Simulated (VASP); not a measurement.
MgF2:

```
Mg F
1.0
     5.42212   -1.93076    0.38801
     5.42212    1.93076    0.38801
    -4.01513    0.00000    4.90241
Mg F
2 4
Direct
  0.88873 0.88873 0.13988
  0.11127 0.11127 0.86012
  0.66274 0.66274 0.91026
  0.00000 0.00000 0.50000
  0.33726 0.33726 0.08974
  0.00000 0.00000 0.00000
```

The cell comes from a database or a generator and needn't be the stable form of this composition.

Base run:

| Quantity | Value |
| --- | --- |
| Program | VASP 6.6.1 |
| Functional | PBEsol |
| Potentials or basis | VASP PAW PBE potentials, release 64 (Mg, F) |
| Cutoff | 520 eV |
| k mesh | 6 × 6 × 4 |
| Occupations | gaussian, width 0.02 eV |
| Spin | no spin polarisation |

Its results: band gap on the k mesh 6.54 eV, indirect (least direct gap 6.62 eV).

**Question.** The run is repeated on the same cell with these changes: functional from PBEsol to r2SCAN. What comes out?

**Answer.** Band gap on the k mesh 7.31 eV, indirect (least direct gap 7.38 eV).

r2SCAN gives the wider gap, since meta-GGAs in the generalised Kohn-Sham scheme recover part of the derivative discontinuity.

Wall-clock times with 6 atoms in the input: PBEsol band structure, 3.5 min; r2SCAN band structure, 16 min. They ran on one MPI rank of Intel Xeon 6975P-C (Granite Rapids). Launch command: `mpirun -np 1 vasp_std > vasp.out`. This isn't a like-for-like benchmark. The hosts were shared with other jobs.
